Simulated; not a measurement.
Space group Pnnm (No. 58). a = 5.957 Å, b = 6.664 Å, c = 3.176 Å, α = 90.00°, β = 90.00°, γ = 90.00°
| atom | site | symmetry | x | y | z |
| --- | --- | --- | --- | --- | --- |
| Sb | 4g | ..m | 0.1821 | 0.3573 | 0.0000 |
| Ru | 2a | ..2/m | 0.0000 | 0.0000 | 0.0000 |

Equation of state of this Sb2Ru structure (not necessarily the ground state), with shape and atoms relaxed at each volume where symmetry leaves them free. It has no gap at any of these volumes. Theory: DFT PBEsol, scalar-relativistic, plane waves, PAW.

Settings: cutoff 420 eV, Γ-centred mesh 6×6×12 on the computed 6-atom cell, Gaussian smearing of 0.10 eV; no spin polarisation.

```tsv
V (Å³/atom)	E − E(largest V) (meV/atom)	P (GPa)
19.751	7.24	9.29
20.382	-19.07	4.24
21.012	-27.17	-0.01
21.642	-19.98	-3.54
22.273	0.00	-6.51
```

**Question.** Fit a third-order Birch–Murnaghan equation to E(V).

**Answer.** V0 = 21.01 Å³/atom, B0 = 129 GPa, B0' = 4.9.

Spin-orbit coupling is left out, which matters for the bands of heavy elements.

Cost: 8 of the runs behind this (inputs of 6 atoms) took 71 s to 1.9 min of wall time each (median 88 s), on 1 to 2 threads of Arm Neoverse V2 or Intel Xeon Platinum 8259CL (Skylake/Cascade Lake). The hosts were shared with other jobs. The program was a development build.
